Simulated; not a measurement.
Calculated with an electronic-structure code: AlBO3, single run

The command:

```bash
dft run input.yaml --threads 1 --pin off --max-ram 2560MiB --backend cpu --events-out ev --progress --plain --runs-dir out
```

Input:

```yaml
crystal:
  lattice:
    - [4.474354, 0.0, 0.0]
    - [-2.237177, 3.87491, 0.0]
    - [-2.237177, 1.291637, 4.592503]
  atoms:
    - { symbol: Al, position: [0.0, 0.0, 0.0] }
    - { symbol: Al, position: [0.5, 0.5, 0.5] }
    - { symbol: B, position: [0.25, 0.75, 0.75] }
    - { symbol: B, position: [0.75, 0.25, 0.25] }
    - { symbol: O, position: [0.94093, 0.75, 0.75] }
    - { symbol: O, position: [0.25, 0.44093, 0.75] }
    - { symbol: O, position: [0.55907, 0.05907, 0.75] }
    - { symbol: O, position: [0.05907, 0.25, 0.25] }
    - { symbol: O, position: [0.75, 0.55907, 0.25] }
    - { symbol: O, position: [0.44093, 0.94093, 0.25] }
  symmetry: { tolerance: 0.0003 }
kpoints:
  mp_grid: { grid: [5, 5, 5], shift: [0, 0, 0] }
magnetization:
  spin_polarized: false
scf:
  occupations: { method: cold, width: 0.15 }
hamiltonian:
  pseudopotentials: { kind: paw }
  xc: pbe
basis:
  ecutwfc: 420
output:
  forces: true
  stress: true
  eigenvalues: true
```

Origin of the cell: a database entry, scaled a little.

Output (shortened):

```
Warning: crystal.lattice misses the space group found at crystal.symmetry.tolerance 3.0e-4 in a digit that the deck types, which is why this is a warning: making the lattice exact moves one o […]
Pseudopotentials: kind: paw
Pseudopotential: Al, paw, valence charge 3, recommended cutoff 420 eV (normal), Al.paw
Pseudopotential: B, paw, valence charge 3, recommended cutoff 420 eV (normal), B.paw
Pseudopotential: O, paw, valence charge 6, recommended cutoff 420 eV (normal), O.paw
Functional definition: PBE
  exchange = pbe_x(kappa = kappa, mu = beta*pi^2/3)
  correlation = pbe_c(beta = beta)
Crystal: 10 atoms, lattice volume = 79.624 Å³
Basis set: ecut = 420 eV, 1575 PW (Γ), exchange–correlation on 60×60×72 points (8 copies of the dense FFT grid, shifted against one another)
Bands: 34, of which v1, the nominal top of the filled ones, is band 24 counted from 1 (23 counted from 0)
Symmetry: 12 space group operations
[… 8 lines left out …]
Initial density: superposition of atomic densities (neutral atoms: chi_scale 0, normalization atom), corrected by the library's trained network
Functional: x = pbe(κ = 0.804, μ = 0.219515), c = pbe(β = 0.066725)
SCF iter   1: F=—  HF=-4803.415052 eV  Δρ=1.55e-3  dr2=6.83e-4  defer=6
SCF iter   2: F=—  HF=-4803.417947 eV  S|Δr|=    0.00e0  Δρ=8.51e-4  dr2=2.20e-4  defer=6
SCF iter   3: F=—  HF=-4803.418561 eV  S|Δr|=    0.00e0  Δρ=2.38e-4  dr2=2.93e-5  defer=1
SCF iter   4: F=—  HF=-4803.418569 eV  S|Δr|=    0.00e0  Δρ=7.23e-5  dr2=1.77e-6  defer=1
SCF iter   5: F=—  HF=-4803.418570 eV  S|Δr|=    0.00e0  Δρ=2.19e-5  dr2=2.15e-7  defer=1
SCF iter   6: F=-4803.418571 eV  HF=-4803.418571 eV  S|Δr|=    0.00e0  Δρ=2.87e-6  dr2=3.02e-9
SCF 1 converged in 6 iterations: F = -4803.418571 eV  dr2 = 3.02e-9
SCF converged after 6 iterations
Stability not checked: this state was not tested for a lower state beside it, because cold or Methfessel-Paxton smearing, or corrected tetrahedra, fill the levels in a way that the test cannot read (fill_not_monotonic; […]
Free energy (F): -4803.418571 eV
Harris-Foulkes:  -4803.418571 eV  (|F-HF|=3.48e-9)
Internal energy: -4803.418571 eV  (E = F + TS)
E sigma→0 (E₀):  -4803.418571 eV
Fermi energy:    10.321991 eV
--- Per-component energies (eV) ---
  E_band       = -0.518533
  E_kinetic    = 1222.169990
  E_local      = -2079.280903  (includes V_loc(G=0)·N_el)
  E_nonlocal   = 330.430080
  E_hartree    = 732.396483
  E_xc         = -591.180310
  E_vxc        = -705.772870  (∫ρ·V_xc dr)
  E_paw        = -2045.341810  (= ΣΔE_a)
  E_vpaw       = -232.872698  (= ΣTr[D̂ρ^β])
  E_aug_tail   = 0.015344  (compensation charges beyond the density's cutoff)
  E_ewald      = -2372.627445
  E_smearing   = 0.000000  (= −TS)
  Σ components = -4803.418571   (vs F -4803.418571, Δ=0.00e0)
--- Forces (eV/Å), atoms counted from 1 ---
  atom   1  Al     0.000000     0.000000     0.000000
  atom   2  Al    -0.000000    -0.000000     0.000000
  atom   3  B      0.000000     0.000000    -0.000000
  atom   4  B     -0.000000     0.000000     0.000000
  atom   5  O      0.064222     0.000000    -0.000000
  atom   6  O     -0.032111     0.055618    -0.000000
  atom   7  O     -0.032111    -0.055618     0.000000
  atom   8  O     -0.064222     0.000000    -0.000000
  atom   9  O      0.032111    -0.055618     0.000000
  atom  10  O      0.032111     0.055618    -0.000000
  max |Σ_I F_I| component: 2.78e-17 eV/Å
--- Stress (GPa, compression-positive) ---
        5.025384       0.000000       0.000000
       -0.000000       5.025384      -0.000000
        0.000000      -0.000000       4.703121
  P = ⅓ Tr σ = 4.9180 GPa (49.180 kbar)
```

The run took 2.5 s on 1 thread of Arm Neoverse V2, on a shared host, peak memory 0.33 GiB, from the program's own first density.
